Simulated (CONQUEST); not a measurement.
GaP:

```
Ga P
1.0
     3.84172    0.00000    0.00000
     0.00000    6.33293    0.00000
     0.00000    0.00000    6.65405
Ga P
4 4
Direct
  0.01186 0.00722 0.67284
  0.51186 0.00722 0.17284
  0.49752 0.49551 0.83829
  0.99752 0.49551 0.33829
  0.49664 0.37193 0.16984
  0.99664 0.37193 0.66984
  0.49564 0.87401 0.83560
  0.99564 0.87401 0.33560
```

The cell comes from a database or a generator and needn't be the stable form of this composition.

The cell isn't the ideal one: atoms moved at random, drawn with an rms of 0.05 Å.

Program: CONQUEST 1.3. Alike in all runs: task single point; level PBE; no spin polarisation; cell atoms moved at random, drawn with an rms of 0.05 Å; k mesh 7 × 4 × 4; smearing fermi-dirac 0.05 eV.

Order these runs on this cell by their band gap on the k mesh, lowest first.
A. potentials or basis PseudoDojo NC PBE, DZP, multi-site functions of range 12 bohr, grid cutoff 120 Ha
B. potentials or basis PseudoDojo NC PBE, DZP, multi-site functions of range 6.5 bohr, grid cutoff 120 Ha
C. potentials or basis PseudoDojo NC PBE, DZP, multi-site functions of range 8 bohr, grid cutoff 120 Ha
D. potentials or basis PseudoDojo NC PBE, DZ, grid cutoff 120 Ha
E. potentials or basis PseudoDojo NC PBE, SZ, grid cutoff 120 Ha

A (1.23 eV), C (1.38 eV), D (1.55 eV), E (1.92 eV), B (2.53 eV).

Caveats: an odd mesh through Γ misses points on the zone boundary, where band edges often lie; the basis of atomic orbitals isn't converged, which shifts pressures, moduli and gaps; multi-site functions contract the basis, which raises the energy a little and makes forces and stress less exact (some runs); the box holds several primitive cells, so bands are folded and the points are those of the box's own zone (some runs); the atomic basis is small (some runs).

Cost: 5 timed runs behind this (PBE single point) took 14 s to 2.9 min of wall time each (median 92 s), on one thread of AMD EPYC 9R45 (Zen 5). Launch command of the longest: `OMP_NUM_THREADS=1 Conquest`. The hosts were shared, so the times are rough.
